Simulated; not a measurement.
A 4-atom cell of Cd2TeSe (P3m1) from a materials database, relaxed with r2SCAN. It is trigonal, P3m1 (No. 156); conventional cell a = 4.487 Å, c = 7.339 Å, 32.00 Å³ an atom. Around Cd lie 1 Se at 2.66 Å and 3 Te at 2.80 Å; around Cd lie 3 Se at 2.71 Å and 1 Te at 2.84 Å; around Te lie 4 Cd at 2.80–2.84 Å; around Se lie 4 Cd at 2.66–2.71 Å.

The axes x, y and z are those of this cell:
```
CELL_PARAMETERS angstrom
4.48741 0.00000 0.00000
-2.24371 3.88621 0.00000
0.00000 0.00000 7.33920
ATOMIC_POSITIONS crystal
Cd 0.66667 0.33333 0.48355
Cd 0.00000 0.00000 0.01510
Te 0.00000 0.00000 0.62780
Se 0.66667 0.33333 0.12155
```

Unstrained: With r2SCAN the gap is 0.665 eV and direct, at Γ. With HSE06 the gap is 1.043 eV and direct, at Γ. Meshes: r2SCAN 6×6×4, HSE06 6×6×2. Strains are changes of length per length. After each strain the atoms were relaxed again with r2SCAN within the symmetry that the strain leaves, so tilts or polar shifts that break it weren't tested; points keep the names that they have in the unstrained zone. The values are computed, spin-unpolarised, and not measurements.

(1) Estimate what uniaxial +5.19 % along y, other directions held does to the gap.

Results:

(1) r2SCAN: the gap goes from 0.665 to 0.519 eV (-0.146 eV); with r2SCAN the top three valence levels at Γ, grouped 2+1 from the top over 343 meV, become 1+1+1 over 319 meV. The r2SCAN energy rises by 16.5 meV an atom.

No spin-orbit coupling is included; it can move band edges with weight on the heavy atoms by tenths of an eV.

The meshes of the hybrids are coarse, so their gaps aren't converged to the digits shown.

The splittings at Γ are without spin-orbit coupling, which regroups them where it is of like size or larger.

Wall time of the runs with 4 atoms in the input: r2SCAN single point (2 runs), 8.1 to 25 s each; HSE06 single point, 82 s. They ran on 4 threads of Arm Neoverse N1 or Arm Neoverse V2. Launch command of the longest: `dft run input.yaml --threads 4 --pin off --max-ram 4608MiB --backend cpu --events-out ev --progress --plain --runs-dir out`. Each time covers all that its run computed. The hosts were shared with other jobs. The program was a development build.
